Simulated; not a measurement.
Random displacements in ZrO2

Level of theory: DFT r2SCAN, scalar-relativistic, plane waves, PAW. Settings: plane waves to 500 eV, k-mesh 6×6×6 (Γ-centred), Gaussian smearing 0.05 eV. No spin polarisation. Energies are free energies at this smearing, counted from the undisturbed cell; pressure is positive in compression.

Zero of the scan (as given, not relaxed at this level; this fluorite-type form isn't the usual structure):

```yaml
crystal:
  lattice:
    - [5.07000, 0.00000, 0.00000]
    - [0.00000, -5.07000, 0.00000]
    - [0.00000, 0.00000, -5.07000]
  atoms:
    - { symbol: Zr, position: [0.00000, 0.50000, 0.50000] }
    - { symbol: Zr, position: [0.50000, 0.00000, 0.50000] }
    - { symbol: Zr, position: [0.50000, 0.50000, 0.00000] }
    - { symbol: Zr, position: [0.00000, 0.00000, 0.00000] }
    - { symbol: O, position: [0.25000, 0.25000, 0.25000] }
    - { symbol: O, position: [0.75000, 0.75000, 0.25000] }
    - { symbol: O, position: [0.75000, 0.25000, 0.75000] }
    - { symbol: O, position: [0.25000, 0.75000, 0.75000] }
    - { symbol: O, position: [0.75000, 0.75000, 0.75000] }
    - { symbol: O, position: [0.25000, 0.25000, 0.75000] }
    - { symbol: O, position: [0.25000, 0.75000, 0.25000] }
    - { symbol: O, position: [0.75000, 0.25000, 0.25000] }
```

The atoms are displaced (Å, in the unstrained cell):

```tsv
atom	ux	uy	uz
Zr1	-0.017	0.662	0.026
Zr2	0.103	-0.232	-0.583
Zr3	0.112	0.454	-0.224
Zr4	0.330	-0.240	0.289
O5	-0.605	-0.106	0.164
O6	0.320	-0.003	0.572
O7	-0.233	0.084	-0.428
O8	-0.315	0.103	0.242
O9	-0.074	-0.093	-0.219
O10	-0.084	-0.462	0.213
O11	-0.066	-0.167	-0.091
O12	0.528	0.000	0.040
```

Strain (Voigt, engineering shear): (-0.0048, -0.0107, -0.0013, 0.0161, 0.0125, -0.0015).

Question: What are the energy change, the stress and the forces?

Answer: ΔE = 3212.4 meV/atom; stress (xx, yy, zz, yz, xz, xy; compression positive) (108.36, 43.06, 128.08, 38.56, -21.58, 4.20) GPa.
```csv
atom,Fx (eV/Å),Fy,Fz
Zr1,-13.39,-23.93,-15.08
Zr2,-7.00,11.71,9.43
Zr3,-6.66,-13.57,-8.46
Zr4,-1.76,14.18,0.37
O5,24.43,-0.75,9.77
O6,-1.17,1.66,-2.84
O7,10.60,-0.45,3.97
O8,1.59,-5.71,-1.90
O9,-1.64,1.00,2.85
O10,16.36,6.12,-11.52
O11,2.43,-0.66,1.68
O12,-23.80,10.40,11.72
```

Cost: 1 run of about 5.7 core-minutes, on Oxide Virtual Turin-like Processor (Zen 5) (shared hosts).